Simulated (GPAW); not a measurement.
The system is HfTe2.

```
Hf Te
1.0
     3.99240    0.00000    0.00000
    -1.99620    3.45752    0.00000
     0.00000    0.00000    7.03236
Hf Te
1 2
Direct
  0.00000 0.00000 0.00000
  0.66667 0.33333 0.75270
  0.33333 0.66667 0.24730
```

The cell is a database's computed one.

- Program: GPAW 26.7.0
- Task: single point
- Functional: PBE
- Potentials or basis: GPAW PAW data sets (gpaw-data 1.2.1)
- Cutoff: 600 eV
- Basis: pw
- k mesh: 8 × 8 × 4
- Occupations: fermi-dirac, width 0.05 eV
- Spin: no spin polarisation

On this cell: pressure 0.5 GPa; largest force 0.203 eV/Å; band gap on the k mesh none (metal or under the smearing width).

The same run follows on a disturbed copy (atoms moved at random, drawn with an rms of 0.05 Å):

```
Hf Te
1.0
     3.99240    0.00000    0.00000
    -1.99620    3.45752    0.00000
     0.00000    0.00000    7.03236
Hf Te
1 2
Cartesian
  -0.0085 0.0185 0.0195
  1.9908 1.1833 5.2423
  -0.0496 2.3228 1.7454
```

Q: What does the disturbed cell give?

A: The energy (extrapolated to zero smearing) moves by +3.0 meV/atom; pressure -0.4 GPa; largest force 0.487 eV/Å; band gap on the k mesh none (metal or under the smearing width).

Forces on the atoms (eV/Å):
```
Hf  -0.085  0.020 -0.479
Te  -0.067 -0.034  0.289
Te   0.152  0.014  0.190
```

Stress tensor (GPa, compression positive):
```
-0.61 -0.24  0.61
-0.24 -0.52  0.13
 0.61  0.13 -0.08
```

Caveats: this functional lacks dispersion, which binds the layers, so the pressure and a relaxed spacing across them are unreliable (some runs).

Timing: of two timed runs behind this (PBE single point; inputs of 3 atoms), the shorter took 61 s of wall time and the longer 3.3 min, on one thread of Arm Neoverse V1 or Intel Xeon Platinum 8259CL (Skylake/Cascade Lake). The hosts were shared, so the times are rough.
